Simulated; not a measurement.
# NbC: the cost of one run

Method: DFT PBE, scalar-relativistic, plane waves, PAW.

## (1) Starting point

The structure is cubic, space group Fm-3m (No. 225). The conventional cell has a = 4.485 Å, b = 4.485 Å, c = 4.485 Å, α = 90.00°, β = 90.00°, γ = 90.00°. Around Nb (site symmetry m-3m) lie 6 C at 2.24 Å. C (site symmetry m-3m) has 6 Nb at 2.24 Å as nearest neighbours.

Structure file:

```
CELL_PARAMETERS angstrom
0.00000 2.24247 2.24247
2.24247 0.00000 2.24247
2.24247 2.24247 0.00000
ATOMIC_POSITIONS crystal
Nb 0.00000 0.00000 0.00000
C 0.50000 0.50000 0.50000
```

This cell was relaxed beforehand with the same method: volume 11.28 Å³/atom, gap on the mesh none (metal).

## (2) What is varied

The energy is mapped over a normal mode and a strain (zone-centre modes of the cell shown) (x along [1 0 0], y along [0 1 0], z along [0 0 1] of the conventional cell).

The axes are (1) amplitude of mode 4 (515 cm⁻¹), largest displacement in the unstrained cell: 7 values from −0.151 Å; (2) normal strain along x: 7 values from −7.00 %.

Nothing else is relaxed (the pattern is fixed in fractional coordinates). Energies count from the relaxed high-symmetry cell. Points are written as (first, second).

The modes come from a phonon run on the reference cell, made beforehand.

Displacement patterns for an amplitude of 1 (Å):

| atom | x1 | y1 | z1 |
| --- | --- | --- | --- |
| Nb1 | -0.129 | 0.000 | 0.000 |
| C2 | 1.000 | 0.000 | 0.000 |

## (3) The run at (0.000 Å, −7.00 %)

input.yaml

```yaml
crystal:
  lattice:
    - [0.0, 2.2424651906, 2.2424651906]
    - [2.0854926273, 0.0, 2.2424651906]
    - [2.0854926273, 2.2424651906, 0.0]
  atoms:
    - { symbol: Nb, position: [0.0, 0.0, 0.0] }
    - { symbol: C, position: [0.5, 0.5, 0.5] }
basis:
  ecutwfc: 520.0
kpoints:
  mp_grid: { grid: [18, 18, 18] }
hamiltonian:
  xc: pbe
scf:
  occupations: { method: gaussian, width: 0.15 }
output:
  forces: true
  stress: true
  eigenvalues: true
  write_density: true
  write_potential: true
  elf: true
  volumetric_format: npy
```

On the command line:

```bash
$ dft run input.yaml --threads 1 --pin off --max-ram 2048MiB --backend cpu --events-out ev --progress --plain --runs-dir out
```

**Question.** How long does this run take on 1 thread of Arm Neoverse V2, shared host, and how much memory does it need?

About 10 s, with a peak of 0.48 GiB.
